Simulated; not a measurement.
# CaF₂: how the free axis answers a strain

CaF₂, Pnma, a = 5.927 Å, b = 3.562 Å, c = 6.971 Å. This isn't the usual stable structure of the compound. The program: r2SCAN, PAW, 500 eV, Γ-centred 4×6×4 mesh on 12 atoms, Gaussian smearing 0.02 eV; no spin polarisation. Series: uniaxial strain along c, with a, b and atoms relaxed; x is the strain in per cent. y is the change of a in per cent of 5.927 Å.

| x (%) | y (%) |
| --- | --- |
| -4.0 | 1.15 |
| -2.0 | 0.57 |
| 0.0 | 0.00 |
| 2.0 | -0.56 |
| 4.0 | ? |

Problem. Fit y = c1 x + c2 x² to the other rows, say what c1 measures, and predict the missing y.

Solution. Least squares on the rows shown. y = −0.2825 x + 0.001250 x². So −c1 = 0.282 is Poisson's ratio for this pair of axes. At x = 4.0 the fit asked for gives -1.11 %. The run gave -1.11 %, the same to the digits shown. The form still works here, 33 % of the fitted range beyond its end.

Cost: 5 runs of about 7.4 core-minutes in all, on Intel Xeon 6975P-C (Granite Rapids) (shared hosts).